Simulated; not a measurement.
# YAs: changes ranked by their effect on the pressure

```xyz
2
Lattice="0.0000 2.8930 2.8930 2.8930 0.0000 2.8930 2.8930 2.8930 0.0000" Properties=species:S:1:pos:R:3 pbc="T T T"
Y     0.0000    0.0000    0.0000
As    2.8930    2.8930    2.8930
```

Atom numbers follow the list: Y1, As2.

The conventional cell has a = 5.786 Å, b = 5.786 Å, c = 5.786 Å, α = 90.00°, β = 90.00°, γ = 90.00°. Y (atom 1) is surrounded by 6 As at 2.89 Å. As (atom 2) is surrounded by 6 Y at 2.89 Å.

The cell is COD entry 9008767, as deposited and not checked against the literature; nothing was relaxed.

Level of theory: DFT, PBE, all-electron LAPW, scalar-relativistic.

The runs use a Γ-centred 12×12×12 k mesh, Fermi–Dirac smearing of 0.05 eV, basis error target 0.25 meV/atom, no spin polarisation.

In this reference run the pressure is 1.6 GPa (positive in compression). Each change below is made alone, on the same k mesh, with fractional coordinates held unless an atom is moved; x, y and z are the Cartesian axes.

(1) Order the changes by the shift of the pressure, most negative first.
A. x and y strained by -3 %, z held
B. volume scaled by 0.975
C. spin-orbit coupling on
D. functional lda
E. no relativity
F. functional pbesol

## Answers

(1) D (-5.3 GPa), F (-3.2 GPa), C (0.0 GPa), E (+0.5 GPa), B (+2.2 GPa), A (+5.9 GPa).

Timing: 7 timed runs behind this (inputs of 2 atoms) needed 18 s to 6.3 min of wall time each (median 29 s), on one thread of Arm Neoverse V1 (where recorded). Launch command: `dft run input.yaml --threads 1 --pin off --max-ram 2048MiB --backend cpu --events-out ev --progress --plain --runs-dir out`. Some hosts were shared with other jobs. The program was a development build.
